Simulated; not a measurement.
## Calculated 119Sn Mössbauer parameters for SnO2

Cell: a Materials Project structure (computed, not necessarily an observed phase), atoms as given.

Space group Pbcn (No. 60); a = 4.7351, b = 5.7509, c = 5.2471 Å.

| site | Wyckoff | site symmetry | x | y | z |
| --- | --- | --- | --- | --- | --- |
| Sn | 4c | .2. | 0.5000 | 0.6654 | 0.7500 |
| O | 8d | 1 | 0.7303 | 0.6071 | 0.0786 |

One atom of each set is listed.

The numbers come from a DFT calculation (PBE, plane waves and PAW, scalar-relativistic, 420 eV cutoff, Γ-centred 5×4×5 k-points, Fermi–Dirac smearing 0.02 eV).

Isomer shifts (against SnO₂) follow from the electron density at the nucleus, δ = α(ρ − ρ₀), with α = 0.099 mm s⁻¹ a₀³ and ρ₀ = 183191.44 a₀⁻³ from a line fitted to 8 measured compounds at this level of theory (rms miss 0.12 mm/s). ΔE_Q = ½eQV_zz(1 + η²/3)^½ with Q = -0.132 b for the 23.9 keV state.

(1) Where do the absorption lines lie?

Results:

(1) Sn (4 atoms a cell): δ = 0.01, |ΔE_Q| = 0.25 mm/s, a doublet too narrow to resolve, seen as one line at 0.01 mm/s.

At this cell the PBE pressure is 7 GPa, so with PBE the cell would grow if it were relaxed. The entry's cell may itself be off. Without spin–orbit coupling (the program notes it for Sn) the gradients can shift by some per cent, and by up to a factor of two, as the program warns.

Run time: the run behind this (12 atoms in its input) took 10 s on one thread of AMD EPYC 9R14 (Zen 4). The command was `dft run input.yaml --threads 1 --pin off --max-ram 2560MiB --backend cpu --events-out ev --progress --plain --runs-dir out`. The host was shared, so the time is rough. The program was a development build.
